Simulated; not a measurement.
This script drives the DFT code, driven from Python.

The script, `drho.py`:
```python
import dft as az
import numpy as np

VECTORS = np.array([
    [-1.988117, 1.988117, 3.868136],
    [1.988117, -1.988117, 3.868136],
    [1.988117, 1.988117, -3.868136],
])
SITES = [
    ("Mg", (0.0, 0.0, 0.0)),
    ("Pd", (0.5, 0.5, 0.0)),
    ("Pd", (0.75, 0.25, 0.5)),
    ("Pd", (0.25, 0.75, 0.5)),
]


def crystal_on(cell):
    crystal = az.Crystal(lattice=az.Lattice.of(cell))
    for symbol, position in SITES:
        crystal = crystal.atom(symbol, position)
    return crystal

def solve(crystal):
    return (
        crystal.calculation()
        .mixing("broyden", beta=0.2)
        .occupations("Fermi-Dirac", width=0.2)
        .functional(az.Functional.LDA)
        .scf(max_iterations=60, extra_bands=12, self_checks="high")
        .initial_density(normalization="cell")
        .basis(460, grid_basis="typed")
        .kpoints(8, 8, 8)
        .density()
        .run(threads=1)
    )


whole = solve(crystal_on(VECTORS))
difference = whole.density().channels[0].density_e_per_ang3.copy()
binding = whole.report["free_energy_ev"]
for element in ["Mg", "Pd"]:
    part = az.Crystal(lattice=az.Lattice.of(VECTORS))
    for symbol, position in SITES:
        if symbol == element:
            part = part.atom(symbol, position)
    alone = solve(part)
    difference -= alone.density().channels[0].density_e_per_ang3
    binding -= alone.report["free_energy_ev"]
    print(f"{element} sublattice: {alone.report['n_electrons']:g} electrons, {alone.report['n_iterations']} iterations")

voxel = abs(np.linalg.det(VECTORS)) / difference.size
print(f"energy of the crystal less its unpolarised sublattices: {binding / len(SITES):.4f} eV/atom")
print(f"net charge of the difference {difference.sum() * voxel:.5f} e, charge rearranged {0.5 * np.abs(difference).sum() * voxel:.3f} e")
print(f"extremes {difference.min():.4f} and {difference.max():.4f} e/A^3")
for (symbol, position) in SITES:
    index = tuple(int(round(p * n)) % n for p, n in zip(position, difference.shape))
    print(f"  change of the pseudo-density at the grid point nearest {symbol}: {difference[index]:+.4f} e/A^3")
profile = difference.mean(axis=(0, 1))
print("planar mean along the third vector:", np.round(profile[:: max(len(profile) // 12, 1)], 4))
```

It is started by `python drho.py`. How long does it take on 1 thread of Arm Neoverse V2, with other jobs on the host, and how much memory does it need?

It took about 25 s, with a peak of 0.43 GiB, for 3 runs of the engine.

Running `python drho.py` prints:
```text
Mg sublattice: 10 electrons, 10 iterations
Pd sublattice: 54 electrons, 11 iterations
energy of the crystal less its unpolarised sublattices: -1.2612 eV/atom
net charge of the difference 0.00000 e, charge rearranged 0.323 e
extremes -0.1467 and 0.0626 e/A^3
  change of the pseudo-density at the grid point nearest Mg: -0.0459 e/A^3
  change of the pseudo-density at the grid point nearest Pd: +0.0141 e/A^3
  change of the pseudo-density at the grid point nearest Pd: -0.0005 e/A^3
  change of the pseudo-density at the grid point nearest Pd: -0.0005 e/A^3
planar mean along the third vector: [-0.0027 -0.0004 -0.0001  0.0002  0.0001  0.0003  0.0025  0.0003  0.0001
  0.0002 -0.0001 -0.0004]
```

Notes:
- These settings explore the input space; cutoff and mesh may be short of convergence.
- Spin is left out of this run.
- For a metal this k-point mesh is coarse: on a finer one energies can move by several to tens of meV an atom and pressures by half a GPa or more, differences at one mesh by less.
- Densities and potentials on the grid are those of the valence electrons, and inside the cores they hang on the potentials used.
- This cell is a computed structure, which may not be the phase found in nature.
- Charge moved counts every rearrangement, bonding and polarisation too, and is no transfer between atoms; the bare sublattices are artificial references. Values near the nuclei depend on the potentials.
